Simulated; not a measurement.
# CaF2: energy along a strain

CaF2, P4/mmm, a = 3.620 Å, c = 2.920 Å. This isn't the usual stable structure of the compound. The program: LDA, PAW, 420 eV, Γ-centred 6×6×8 mesh on 3 atoms, Gaussian smearing 0.05 eV; no spin polarisation. Cell vectors (Å): 3.620 0.000 0.000; 0.000 3.620 0.000; 0.000 0.000 2.920. The cell is strained by x per cent times the pattern (1 1 0 0 0 0) in the order xx yy zz yz xz xy (engineering shears), with fractional coordinates held. y is the free energy over the start, V0 = 12.753 Å³/atom. Points with a strain past 8.5 % were computed too (3) and aren't used here.

```tsv
x (%)	y (meV/atom)
-7.50	136.01
-5.00	56.88
-2.50	?
0.00	0.00
2.50	12.01
5.00	45.26
7.50	96.57
```

Problem. Fit y = c2 x² + c3 x³ to the other rows, get the stiffness along the pattern, and predict the missing energy.

Solution. Least squares on the rows shown. y = 2.0632 x² − 0.046729 x³. The clamped-ion stiffness p·C·p = 2 × 20.63 eV × 160.2 / 12.753 Å³ = 518 GPa. At x = -2.50 the fit asked for gives 13.63 meV/atom. The run gave 13.42 meV/atom, so the fit is 0.21 meV/atom too high, within the rms miss on the fitted rows (0.36 meV/atom).

Cost: 10 runs of about 0.49 core-minutes in all, on AMD EPYC (Zen 3) (shared hosts).